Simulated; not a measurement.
# YbSe (Fm-3m): equation of state, part 2 of 2

Earlier steps stand in the parts before.

**3. Single point, PBE, collinear spin, ferromagnetic start, 24.23 Å³/atom (volume scaled by 0.96)**

The input, input.yaml:

```yaml
crystal:
  lattice:
    - [0.0, 2.893853248, 2.893853248]
    - [2.893853248, 0.0, 2.893853248]
    - [2.893853248, 2.893853248, 0.0]
  atoms:
    - { symbol: Yb, position: [0.0, 0.0, 0.0], spin: 1.0 }
    - { symbol: Se, position: [0.5, 0.5, 0.5] }
hamiltonian:
  xc: pbe
  pseudopotentials: { kind: paw }
magnetization:
  spin_polarized: true
kpoints:
  mp_grid: { grid: [8, 8, 8] }
scf:
  occupations: { method: fermi_dirac, width: 0.05 }
output:
  forces: true
  stress: true
  eigenvalues: true
  write_density: true
  write_potential: true
  elf: true
  volumetric_format: npy
```

Potentials or basis: built-in PAW.

Run with:

```console
> dft run input.yaml --threads 2 --pin off --max-ram 5120MiB --backend cpu --events-out ev --progress --plain --runs-dir out
```

It took 4 s on 2 threads of Arm Neoverse V2, shared host; peak memory 0.37 GiB.

Results (log left out):

| Item | Value |
| --- | --- |
| Free energy | -19267.9577 eV |
| Pressure | 1.9 GPa |
| Band gap on the k mesh | none (metal or under the smearing width) |
| Net moment | 0.00 μB per cell |
| Absolute moment | 0.00 μB per cell |

Caveat: spin-orbit coupling is left out, which moves the levels of the heavy elements; without U or exact exchange the f levels are misplaced, which can close gaps and shift moments and volumes; the starting moments weren't kept.

**4. Single point, PBE, collinear spin, ferromagnetic start, 24.74 Å³/atom (volume scaled by 0.98)**

input.yaml, as its differences from that of step 3:

```diff
@@ -2,5 +2,5 @@
   lattice:
-    - [0.0, 2.893853248, 2.893853248]
-    - [2.893853248, 0.0, 2.893853248]
-    - [2.893853248, 2.893853248, 0.0]
+    - [0.0, 2.9138114873, 2.9138114873]
+    - [2.9138114873, 0.0, 2.9138114873]
+    - [2.9138114873, 2.9138114873, 0.0]
   atoms:
```

Potentials or basis: built-in PAW.

Run with:

```console
> dft run input.yaml --threads 2 --pin off --max-ram 5120MiB --backend cpu --events-out ev --progress --plain --runs-dir out
```

The program printed:

```text
Warning: where an SCF of this run starts from atoms to list the orders of its open shells, Yb (site 0, from 0) starts with 0.44 μB on its 4f shell and 0.44 μB on its 5d shell, in the place of the 1.00 μB that the deck gives it: its open shells can hold no more by Hund's first rule. To start from spheres of the given moment, type scf.initial_density.shell_occupations: []
Warning: RAYON_NUM_THREADS=2 ignored (pool sized by the plan → 2); use --threads N
Engine: dft, aarch64-unknown-linux-gnu
Pseudopotentials: kind: paw
Pseudopotential: Yb, paw, valence charge 24, recommended cutoff 420 eV (normal), Yb.paw
Pseudopotential: Se, paw, valence charge 16, recommended cutoff 420 eV (normal), Se.paw
Functional definition: PBE
  parameter kappa = 0.804
  parameter beta = 0.06672455060314922
  exchange = pbe_x(kappa = kappa, mu = beta*pi^2/3)
  correlation = pbe_c(beta = beta)
Crystal: 2 atoms, lattice volume = 49.478 Å³
Basis set: ecut = 420 eV, 941 PW (Γ), exchange–correlation on 60×60×60 points (8 copies of the dense FFT grid, shifted against one another)
Bands: 25, of which v1, the nominal top of the filled ones, is band 20 counted from 1 (19 counted from 0)
Symmetry: 48 space group operations
Space group: Fm-3m (ITA 225), of the structure as read, at distance tolerance 3.7e-5 Å
Magnetic group: BNS 225.116 (UNI 1618), of the structure as read, at distance tolerance 3.7e-5 Å
k-points: 29 of 512
Non-local potential: Yb, projectors of the file, l = 0: 3, l = 1: 2, l = 2: 2, l = 3: 3
Non-local potential: Se, projectors of the file, l = 0: 2, l = 1: 2, l = 2: 3, l = 3: 1
[... 37 lines left out ...]
Fermi energy:    12.999297 eV
--- Per-component energies (eV) ---
  E_band       = -266.580066
  E_kinetic    = 476.849268
  E_local      = -8105.219153  (includes V_loc(G=0)·N_el)
  E_nonlocal   = -45.718710
  E_hartree    = 3688.189395
  E_xc         = -269.955814
  E_vxc        = -304.852922  (∫ρ·V_xc dr)
  E_paw        = -9265.309862  (= ΣΔE_a)
  E_vpaw       = 336.004875  (= ΣTr[D̂ρ^β])
  E_aug_tail   = -0.000600  (compensation charges beyond the density's cutoff)
  E_ewald      = -5746.789101
  E_smearing   = -0.011530  (= −TS)
  E_closure    = 0.000000  (closes the sum)
  Σ components = -19267.966108   (vs F -19267.966108, Δ=0.00e0)
--- Forces (eV/Å), atoms counted from 1 ---
  atom   1  Yb    -0.00000000     0.00000000     0.00000000
  atom   2  Se    -0.00000000     0.00000000     0.00000000
  max |Σ_I F_I| component: 2.74e-30 eV/Å
--- Stress (GPa, compression-positive) ---
        0.768629       0.000000       0.000000
       -0.000000       0.768629       0.000000
       -0.000000       0.000000       0.768629
  P = ⅓ Tr σ = 0.7686 GPa (7.686 kbar)
--- Band table (eV; the first three rows and the last of 58) ---
  k-point 0 ↑: bands = ["-38.6038", "-35.2447", "-35.2447", "-35.2373", "-35.2373", "-35.2373", "-10.9931", "-10.9931", "-10.9931", "-1.3714", "10.4911", "10.4911", "10.4911", "12.6016", "12.6964", "12.6964", "12.6964", "12.9684", "12.9684", "12.9684", "13.7841", "14.5346", "14.5346", "14.5346", "15.4959"]
  k-point 1 ↑: bands = ["-38.6032", "-35.2447", "-35.2447", "-35.2373", "-35.2373", "-35.2373", "-11.0208", "-10.9949", "-10.9949", "-1.2448", "9.6827", "10.2532", "10.2532", "12.5984", "12.6794", "12.6794", "12.6969", "12.7972", "12.8520", "12.8520", "14.3026", "14.8422", "14.8422", "15.1504", "16.0927"]
  k-point 2 ↑: bands = ["-38.6017", "-35.2447", "-35.2447", "-35.2372", "-35.2372", "-35.2372", "-11.0862", "-10.9993", "-10.9993", "-0.9217", "8.3486", "9.7702", "9.7702", "12.5856", "12.6468", "12.6468", "12.6979", "12.7087", "12.7272", "12.7272", "14.5749", "15.5990", "15.5990", "16.8585", "17.5046"]
  k-point 28 ↓: bands = ["-38.5987", "-35.2447", "-35.2442", "-35.2372", "-35.2372", "-35.2370", "-11.0878", "-11.0878", "-11.0566", "-0.5495", "8.6674", "8.7536", "8.7536", "12.6064", "12.6064", "12.6455", "12.6455", "12.6652", "12.6894", "12.7134", "15.4909", "15.4909", "16.1094", "17.9503", "18.5640"]
```

rho_z.tsv:

```text
# z_ang	rho[e/angstrom^3]	rho_spin[e/angstrom^3]
# format = dft-planar-average/11
# lattice	0.000000000	2.913811487	2.913811487
# lattice	2.913811487	0.000000000	2.913811487
# lattice	2.913811487	2.913811487	0.000000000
# sites	2
# site	70	0.000000000	0.000000000	0.000000000
# site	34	2.913811487	2.913811487	2.913811487
0.000000	1.828953e0	-2.985871e-8
0.137358	1.723946e0	-2.502203e-8
0.274717	1.448358e0	-1.301083e-8
0.412075	1.097392e0	4.083596e-10
0.549434	7.692486e-1	9.949394e-9
0.686792	5.230054e-1	1.361370e-8
[... 22 lines left out ...]
3.846035	1.448358e0	-1.301083e-8
3.983393	1.723946e0	-2.502203e-8
```

Wall time 3.8 s (2 threads of Arm Neoverse V2, shared host); peak memory 0.37 GiB.

What came out:

```
Free energy            : -19267.9661 eV
Pressure               : 0.8 GPa
Band gap on the k mesh : none (metal or under the smearing width)
Net moment             : 0.00 μB per cell
Absolute moment        : 0.00 μB per cell
```

Caveat: spin-orbit coupling is left out, which moves the levels of the heavy elements; without U or exact exchange the f levels are misplaced, which can close gaps and shift moments and volumes; the starting moments weren't kept.

**5. Single point, PBE, collinear spin, ferromagnetic start, 25.24 Å³/atom**

input.yaml, as its differences from that of step 4:

```diff
@@ -2,5 +2,5 @@
   lattice:
-    - [0.0, 2.9138114873, 2.9138114873]
-    - [2.9138114873, 0.0, 2.9138114873]
-    - [2.9138114873, 2.9138114873, 0.0]
+    - [0.0, 2.9335, 2.9335]
+    - [2.9335, 0.0, 2.9335]
+    - [2.9335, 2.9335, 0.0]
   atoms:
@@ -21,5 +21 @@
   eigenvalues: true
-  write_density: true
-  write_potential: true
-  elf: true
-  volumetric_format: npy
```

Run with:

```console
> dft run input.yaml --threads 2 --pin off --max-ram 5120MiB --backend cpu --events-out ev --progress --plain --runs-dir out
```

It took 3.3 s on 2 threads of Arm Neoverse V2, shared host; peak memory 0.37 GiB.

Results (log left out):

```
Free energy            : -19267.9676 eV
Pressure               : -0.3 GPa
Band gap on the k mesh : none (metal or under the smearing width)
Net moment             : 0.00 μB per cell
Absolute moment        : 0.00 μB per cell
```

Caveat: spin-orbit coupling is left out, which moves the levels of the heavy elements; without U or exact exchange the f levels are misplaced, which can close gaps and shift moments and volumes; the starting moments weren't kept.

**6. Single point, PBE, collinear spin, ferromagnetic start, 25.75 Å³/atom (volume scaled by 1.02)**

input.yaml, as its differences from that of step 5:

```diff
@@ -2,5 +2,5 @@
   lattice:
-    - [0.0, 2.9335, 2.9335]
-    - [2.9335, 0.0, 2.9335]
-    - [2.9335, 2.9335, 0.0]
+    - [0.0, 2.9529277185, 2.9529277185]
+    - [2.9529277185, 0.0, 2.9529277185]
+    - [2.9529277185, 2.9529277185, 0.0]
   atoms:
@@ -21 +21,5 @@
   eigenvalues: true
+  write_density: true
+  write_potential: true
+  elf: true
+  volumetric_format: npy
```

Potentials or basis: built-in PAW.

Run with:

```console
> dft run input.yaml --threads 2 --pin off --max-ram 5120MiB --backend cpu --events-out ev --progress --plain --runs-dir out
```

Wall time 4.1 s (2 threads of Arm Neoverse V2, shared host); peak memory 0.37 GiB.

It converged, with:

```
Free energy            : -19267.9629 eV
Pressure               : -1.2 GPa
Band gap on the k mesh : none (metal or under the smearing width)
Net moment             : 0.00 μB per cell
Absolute moment        : 0.00 μB per cell
```

Caveat: spin-orbit coupling is left out, which moves the levels of the heavy elements; without U or exact exchange the f levels are misplaced, which can close gaps and shift moments and volumes; the starting moments weren't kept.

**7. Single point, PBE, collinear spin, ferromagnetic start, 26.25 Å³/atom (volume scaled by 1.04)**

input.yaml, as its differences from that of step 6:

```diff
@@ -2,5 +2,5 @@
   lattice:
-    - [0.0, 2.9529277185, 2.9529277185]
-    - [2.9529277185, 0.0, 2.9529277185]
-    - [2.9529277185, 2.9529277185, 0.0]
+    - [0.0, 2.9721031111, 2.9721031111]
+    - [2.9721031111, 0.0, 2.9721031111]
+    - [2.9721031111, 2.9721031111, 0.0]
   atoms:
```

Run with:

```console
> dft run input.yaml --threads 2 --pin off --max-ram 5120MiB --backend cpu --events-out ev --progress --plain --runs-dir out
```

It took 4.1 s on 2 threads of Arm Neoverse V2, shared host; peak memory 0.37 GiB.

It converged, with:

* Free energy: -19267.9526 eV
* Pressure: -2.0 GPa
* Band gap on the k mesh: none (metal or under the smearing width)
* Net moment: 0.00 μB per cell
* Absolute moment: 0.00 μB per cell

Caveat: spin-orbit coupling is left out, which moves the levels of the heavy elements; without U or exact exchange the f levels are misplaced, which can close gaps and shift moments and volumes; the starting moments weren't kept.

**8. Single point, PBE, collinear spin, ferromagnetic start, 26.76 Å³/atom (volume scaled by 1.06)**

The input, input.yaml:

```yaml
crystal:
  lattice:
    - [0.0, 2.9910342146, 2.9910342146]
    - [2.9910342146, 0.0, 2.9910342146]
    - [2.9910342146, 2.9910342146, 0.0]
  atoms:
    - { symbol: Yb, position: [0.0, 0.0, 0.0], spin: 1.0 }
    - { symbol: Se, position: [0.5, 0.5, 0.5] }
hamiltonian:
  xc: pbe
  pseudopotentials: { kind: paw }
magnetization:
  spin_polarized: true
kpoints:
  mp_grid: { grid: [8, 8, 8] }
scf:
  occupations: { method: fermi_dirac, width: 0.05 }
output:
  forces: true
  stress: true
  eigenvalues: true
```

Run with:

```console
> dft run input.yaml --threads 2 --pin off --max-ram 5120MiB --backend cpu --events-out ev --progress --plain --runs-dir out
```

Wall time 3.5 s (2 threads of Arm Neoverse V2, shared host); peak memory 0.37 GiB.

Results (log left out):

| Quantity | Value |
| --- | --- |
| Free energy | -19267.9374 eV |
| Pressure | -2.8 GPa |
| Band gap on the k mesh | none (metal or under the smearing width) |
| Net moment | 0.00 μB per cell |
| Absolute moment | 0.00 μB per cell |

Caveat: spin-orbit coupling is left out, which moves the levels of the heavy elements; without U or exact exchange the f levels are misplaced, which can close gaps and shift moments and volumes; the starting moments weren't kept.

**9. Equation of state, PBE, collinear spin, ferromagnetic start**

Potentials or basis: built-in PAW.

No new run: the results of the series are fitted here.

Results:

```yaml
Equilibrium_volume: 25.11 Å³/atom
Bulk_modulus: 50 GPa
Pressure_derivative_of_the_bulk_modulus: 4.4
```

Energy against volume, from the lowest point:
```csv
volume (Å³/atom),energy (meV/atom)
23.729,13.03
24.234,4.96
24.739,0.75
25.244,0.00
25.749,2.34
26.254,7.48
26.759,15.12
```

Caveat: spin-orbit coupling is left out, which moves the levels of the heavy elements; without U or exact exchange the f levels are misplaced, which can close gaps and shift moments and volumes.
